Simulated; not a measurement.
Here is a calculation.

File input.yaml:

```yaml
crystal:
  lattice:
    - [0.0, 3.151, 3.151]
    - [3.151, 0.0, 3.151]
    - [3.151, 3.151, 0.0]
  atoms:
    - { symbol: Au, position: [0.0, 0.0, 0.0] }
    - { symbol: Li, position: [0.5, 0.5, 0.5] }
    - { symbol: Li, position: [0.75, 0.75, 0.75] }
    - { symbol: Li, position: [0.25, 0.25, 0.25] }
hamiltonian:
  xc: pbe
  pseudopotentials: { kind: paw }
kpoints:
  mp_grid: { grid: [7, 7, 7] }
scf:
  occupations: { method: fermi_dirac, width: 0.05 }
output:
  forces: true
  stress: true
  eigenvalues: true
```

Potentials or basis: built-in PAW.

The run is started by

```console
$ dft run input.yaml --threads 2 --pin off --max-ram 5120MiB --backend cpu --events-out ev --progress --plain --runs-dir out
```

(1) What does it give for the band gap on the k mesh?

(2) Predict the pressure.

## Answers

(1) none (metal or under the smearing width).

(2) -0.1 GPa.

Cost: the PBE single point behind this (4 atoms in its input) took 0.8 s of wall time on 2 threads of Arm Neoverse V1, with a peak memory of 0.31 GiB. The host was shared, so the time is rough. The program was a development build.
